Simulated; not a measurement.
# TmMg (Pm-3m): single point with PBE

Aim: the single point of TmMg with PBE.

Everything below comes from runs of the program. Logs are shortened: lines on timing, memory, paths and dates and some standing lists are left out, and cuts for length are marked.

## Step 1: The structure

It takes space group Pm-3m (No. 221, cubic). Conventional cell: a = 3.749 Å, b = 3.749 Å, c = 3.749 Å, α = 90.00°, β = 90.00°, γ = 90.00°. Tm (site symmetry m-3m) has 8 Mg at 3.25 Å as nearest neighbours. Around Mg (site symmetry m-3m) lie 8 Tm at 3.25 Å.

## Step 2: Single point, PBE, collinear spin, ferromagnetic start

input.yaml

```yaml
crystal:
  lattice:
    - [3.749, 0.0, 0.0]
    - [0.0, 3.749, 0.0]
    - [0.0, 0.0, 3.749]
  atoms:
    - { symbol: Tm, position: [0.5, 0.5, 0.5], spin: 3.5 }
    - { symbol: Mg, position: [0.0, 0.0, 0.0] }
hamiltonian:
  xc: pbe
  pseudopotentials: { kind: paw }
magnetization:
  spin_polarized: true
kpoints:
  mp_grid: { grid: [7, 7, 7] }
scf:
  occupations: { method: fermi_dirac, width: 0.05 }
output:
  forces: true
  stress: true
  eigenvalues: true
```

Potentials or basis: built-in PAW.

Launch:

```sh
dft run input.yaml --threads 2 --pin off --max-ram 5120MiB --backend cpu --events-out ev --progress --plain --runs-dir out
```

The log of the run:

```text
Warning: where an SCF of this run starts from atoms to list the orders of its open shells, Tm (site 0, from 0) starts with 1.50 μB on its 4f shell and 0.50 μB on its 5d shell, in the place of the 3.50 μB that the deck gives it: its open shells can hold no more by Hund's first rule. To start from spheres of the given moment, type scf.initial_density.shell_occupations: []
Warning: RAYON_NUM_THREADS=2 ignored (pool sized by the plan → 2); use --threads N
Engine: dft, aarch64-unknown-linux-gnu
Pseudopotentials: kind: paw
Pseudopotential: Tm, paw, valence charge 23, recommended cutoff 420 eV (normal), Tm.paw
Pseudopotential: Mg, paw, valence charge 10, recommended cutoff 420 eV (normal), Mg.paw
Functional definition: PBE
  parameter kappa = 0.804
  parameter beta = 0.06672455060314922
  exchange = pbe_x(kappa = kappa, mu = beta*pi^2/3)
  correlation = pbe_c(beta = beta)
Crystal: 2 atoms, lattice volume = 52.692 Å³
Basis set: ecut = 420 eV, 1021 PW (Γ), exchange–correlation on 54×54×54 points (8 copies of the dense FFT grid, shifted against one another)
Bands: 23, of which v1, the nominal top of the filled ones, is band 17 counted from 1 (16 counted from 0)
Symmetry: 48 space group operations
Space group: Pm-3m (ITA 221), of the structure as read, at distance tolerance 3.7e-5 Å
Magnetic group: BNS 221.92 (UNI 1594), of the structure as read, at distance tolerance 3.7e-5 Å
k-points: 20 of 343
Non-local potential: Tm, projectors of the file, l = 0: 3, l = 1: 2, l = 2: 2, l = 3: 3
Non-local potential: Mg, projectors of the file, l = 0: 3, l = 1: 2, l = 2: 1
PAW form: soft (Blöchl's): semilocal exchange-correlation on the pseudo side does not see the compensation charge
PAW one-centre angular grid: Tm, 590 points (default); XC on 64 Gauss nodes
PAW one-centre angular grid: Mg, 110 points (default); XC on 64 Gauss nodes
Initial density: superposition of atomic densities (chi_scale 0.1, normalization cell)
Starting moments: Σ|m| = 3.5 μB on 1 of 2 sites
Initial wavefunctions: pseudopotential atomic-orbital guess
Functional: x = pbe(κ = 0.804, μ = 0.2195149727645171), c = pbe(β = 0.06672455060314922)
iter 1 solved again at ethr=7.03e-4 eV; its pass at ethr=3.10e-3 eV (dr2=2.32e-1 eV) is discarded
SCF iter   1: F=—  HF=-14835.396485 eV  |F-HF|=—  |Δ(HF+E_count)|=         —  Δρ=1.57e-2 (↑1.57e-2 ↓7.41e-3)  dr2=1.47e-1  dr2_m=3.63e-2  M=1.573 μB ∫|m|=1.573 μB  β_m=0.30  ethr=7.03e-4  ⟨swp⟩=1.3  Hψ=5314  notcnv=0
Mixer restart at iter 1: flushing history
[... 48 lines left out ...]
SCF iter  15: F=—  HF=-14835.541266 eV  |F-HF|=—  |Δ(HF+E_count)|=   7.75e-5  Δρ=9.72e-5 (↑3.26e-5 ↓9.72e-5)  dr2=1.59e-6  dr2_m=1.83e-6  M=1.269 μB ∫|m|=1.368 μB  β_m=0.98  ethr=4.35e-7  ⟨swp⟩=2.4  Hψ=2276  notcnv=0  defer=40
SCF iter  16: F=—  HF=-14835.541273 eV  |F-HF|=—  |Δ(HF+E_count)|=   7.31e-6  Δρ=3.02e-5 (↑8.82e-6 ↓3.02e-5)  dr2=2.09e-7  dr2_m=1.55e-7  M=1.270 μB ∫|m|=1.369 μB  β_m=0.99  ethr=4.80e-9  ⟨swp⟩=3.1  Hψ=2542  notcnv=0  defer=40
SCF iter  17: F=—  HF=-14835.541275 eV  |F-HF|=—  |Δ(HF+E_count)|=   1.83e-6  Δρ=1.43e-5 (↑5.70e-6 ↓1.43e-5)  dr2=1.27e-7  dr2_m=1.36e-8  M=1.271 μB ∫|m|=1.369 μB  β_m=0.99  ethr=6.34e-10  ⟨swp⟩=3.1  Hψ=2384  notcnv=0  defer=40
SCF iter  18: F=—  HF=-14835.541275 eV  |F-HF|=—  |Δ(HF+E_count)|=   6.28e-7  Δρ=5.05e-6 (↑2.41e-6 ↓5.05e-6)  dr2=1.02e-8  dr2_m=2.24e-9  M=1.271 μB ∫|m|=1.369 μB  β_m=1.00  ethr=3.86e-10  ⟨swp⟩=3.1  Hψ=2374  notcnv=0  defer=40
SCF iter  19: F=—  HF=-14835.541276 eV  |F-HF|=—  |Δ(HF+E_count)|=   1.85e-7  Δρ=3.84e-6 (↑9.67e-7 ↓3.84e-6)  dr2=7.55e-9  dr2_m=1.74e-9  M=1.271 μB ∫|m|=1.369 μB  β_m=1.00  ethr=3.10e-11  ⟨swp⟩=3.1  Hψ=2545  notcnv=0  defer=40
SCF iter  20: F=—  HF=-14835.541276 eV  |F-HF|=—  |Δ(HF+E_count)|=   1.05e-8  Δρ=1.02e-6 (↑2.83e-7 ↓1.02e-6)  dr2=6.47e-10  dr2_m=1.07e-10  M=1.271 μB ∫|m|=1.369 μB  β_m=1.00  ethr=2.29e-11  ⟨swp⟩=3.1  Hψ=2198  notcnv=0  defer=40
SCF iter  21: F=-14835.541276 eV  HF=-14835.541276 eV  |F-HF|=1.04e-8  |Δ(HF+E_count)|=   1.46e-9  Δρ=5.35e-6 (↑3.49e-7 ↓5.35e-6)  dr2=1.04e-8  dr2_m=3.50e-9  M=1.271 μB ∫|m|=1.369 μB  ethr=1.96e-12  ⟨swp⟩=7.0  Hψ=4703  notcnv=0
SCF 2 converged in 21 iterations: F = -14835.541276 eV  dr2 = 1.04e-8
SCF converged after 21 iterations
Magnetization: 1.2710 μB (17.1355 up, 15.8645 down)
Absolute magnetization: 1.3664 μB (∫|ρ↑−ρ↓|, with the PAW one-centre terms)
Spin contamination: 0.0870 ħ² per cell (⟨S²⟩ above its minimum at these occupations)
Per-site moments (μB) at R_I (Å): [(1.315268948471872, 1.3392758109999923), (-0.012849135628400558, 1.3392758109999923)]
Free energy (F): -14835.541276 eV
Harris-Foulkes:  -14835.541276 eV  (|F-HF|=1.04e-8)
Internal energy: -14835.457370 eV  (E = F + TS)
E sigma→0 (E₀):  -14835.499323 eV
Entropy (-TS):   -0.083905 eV (-41.953 meV/atom)
Fermi energy:    9.534955 eV
--- Per-component energies (eV) ---
  E_band       = -350.799771
  E_kinetic    = 429.241161
  E_local      = -7871.639932  (includes V_loc(G=0)·N_el)
  E_nonlocal   = 1586.563780
  E_hartree    = 3207.534930
  E_xc         = -195.420156
  E_vxc        = -233.219149  (∫ρ·V_xc dr)
  E_paw        = -7855.918783  (= ΣΔE_a)
  E_vpaw       = -676.825740  (= ΣTr[D̂ρ^β])
  E_aug_tail   = -0.000013  (compensation charges beyond the density's cutoff)
  E_ewald      = -4135.818356
  E_smearing   = -0.083905  (= −TS)
  E_closure    = 0.000000  (closes the sum)
  Σ components = -14835.541276   (vs F -14835.541276, Δ=0.00e0)
--- Forces (eV/Å), atoms counted from 1 ---
  atom   1  Tm     0.00000000    -0.00000000     0.00000000
  atom   2  Mg    -0.00000000     0.00000000     0.00000000
  max |Σ_I F_I| component: 7.07e-29 eV/Å
--- Stress (GPa, compression-positive) ---
        3.238909      -0.000000       0.000000
       -0.000000       3.238909       0.000000
        0.000000       0.000000       3.238909
  P = ⅓ Tr σ = 3.2389 GPa (32.389 kbar)
--- Band table (eV; the first three rows and the last of 48) ---
  k-point 0 ↑: bands = ["-65.8308", "-40.9141", "-32.5850", "-32.5850", "-32.5850", "-14.0823", "-14.0823", "-14.0823", "3.5209", "7.9305", "7.9305", "7.9305", "8.3589", "8.3589", "8.3589", "8.3657", "9.8993", "9.8993", "14.4707", "14.4707", "14.4707", "14.4810", "14.4810"]
  k-point 1 ↑: bands = ["-65.8308", "-40.9130", "-32.5854", "-32.5849", "-32.5849", "-14.1177", "-14.0793", "-14.0793", "3.7964", "7.9210", "7.9321", "7.9368", "8.3452", "8.3620", "8.3628", "8.3670", "9.7128", "10.0496", "13.3181", "13.3191", "14.0049", "14.5418", "15.7037"]
  k-point 2 ↑: bands = ["-65.8307", "-40.9107", "-32.5864", "-32.5848", "-32.5848", "-14.1960", "-14.0726", "-14.0726", "4.5800", "7.9011", "7.9357", "7.9518", "8.2973", "8.3563", "8.3698", "8.3872", "8.7990", "10.4380", "12.4183", "12.4193", "14.2289", "14.7107", "16.7901"]
  k-point 23 ↓: bands = ["-65.8322", "-40.3362", "-32.5888", "-32.5888", "-32.5888", "-13.8323", "-13.8312", "-13.8312", "8.1746", "8.7030", "8.7030", "8.8619", "9.0214", "9.0312", "9.0312", "9.5417", "9.5602", "9.5602", "12.1701", "12.5722", "12.9436", "12.9436", "16.7323"]
```

Wall time 12 s (2 threads of Arm Neoverse V2, shared host); peak memory 0.37 GiB.

What came out:

```yaml
Free_energy: -14835.5413 eV
Pressure: 3.2 GPa
Band_gap_on_the_k_mesh: none (metal or under the smearing width)
Net_moment: 1.27 μB per cell
Absolute_moment: 1.37 μB per cell
Site_moments: Tm +1.32; Mg -0.01 μB
```

Levels at points of the mesh, in eV from the Fermi level:
Spin up:
| k point | band 13 | band 14 | band 15 | band 16 | band 17 | band 18 | band 19 | band 20 | band 21 | band 22 |
| --- | --- | --- | --- | --- | --- | --- | --- | --- | --- | --- |
| (0.00, 0.00, 0.00) | -1.18 | -1.18 | -1.18 | -1.17 | 0.36 | 0.36 | 4.94 | 4.94 | 4.94 | 4.95 |
Spin down:
| k point | band 13 | band 14 | band 15 | band 16 | band 17 | band 18 | band 19 | band 20 |
| --- | --- | --- | --- | --- | --- | --- | --- | --- |
| (0.00, 0.00, 0.00) | -0.52 | -0.04 | -0.04 | -0.04 | 0.39 | 0.39 | 4.97 | 4.97 |

Caveat: the magnetic or orbital state may not be the lowest; spin-orbit coupling is left out, which moves the levels of the heavy elements; without U or exact exchange the f levels are misplaced, which can close gaps and shift moments and volumes.
